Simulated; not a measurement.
## What a change of settings does to a run on GdSe

The cell is the one relaxed in the Materials Project (mp-510404), not relaxed further here; entries there can be hypothetical. The listed cell was then made from it by scaling, straining or moving an atom.

First run: DFT, r2SCAN, PAW with the program's default frozen-core files, scalar-relativistic.

Command: `dft run input.yaml --threads 1 --pin off --max-ram 3072MiB --backend cpu --events-out ev --progress --plain --runs-dir out` The run took 40 s on 1 thread of AMD EPYC 9R45 96-Core Processor (Zen 5), with other jobs on the host, peak memory 0.91 GiB.

```yaml
crystal:
  lattice:
    - [0.0, 2.8828746497, 2.9697918896]
    - [2.8828746497, 0.0, 2.9697918896]
    - [2.8828746497, 2.8828746497, 0.0]
  atoms:
    - { symbol: Gd, position: [0.0, 0.0, 0.0], spin: 7.0 }
    - { symbol: Se, position: [0.5, 0.5, 0.5] }
magnetization:
  spin_polarized: true
kpoints:
  mp_grid: { grid: [12, 12, 12] }
scf:
  occupations: { method: fermi_dirac, width: 0.05 }
hamiltonian:
  xc: r2scan
  pseudopotentials: { kind: paw }
output:
  forces: true
  stress: true
  eigenvalues: true
  efg: { contact_densities: true }
```

Result: converged; pressure 0.16 GPa; moment 7.07 μB; 17 SCF iterations.

Semilocal functionals without a Hubbard term describe localised f shells poorly; where the shell is localised, the real material differs.

No spin–orbit coupling, which matters for the heavy atoms here.

The input is then changed:

```diff
@@ -16,4 +16,5 @@
   xc: r2scan
   pseudopotentials: { kind: paw }
+  dispersion: d3bj
 output:
   forces: true
@@ -21,3 +22,4 @@
   eigenvalues: true
   efg: { contact_densities: true }
+accuracy: high
```

Predict the outcome of the changed run.

It converged; pressure -1.33 GPa; moment 7.07 μB; 23 SCF iterations.
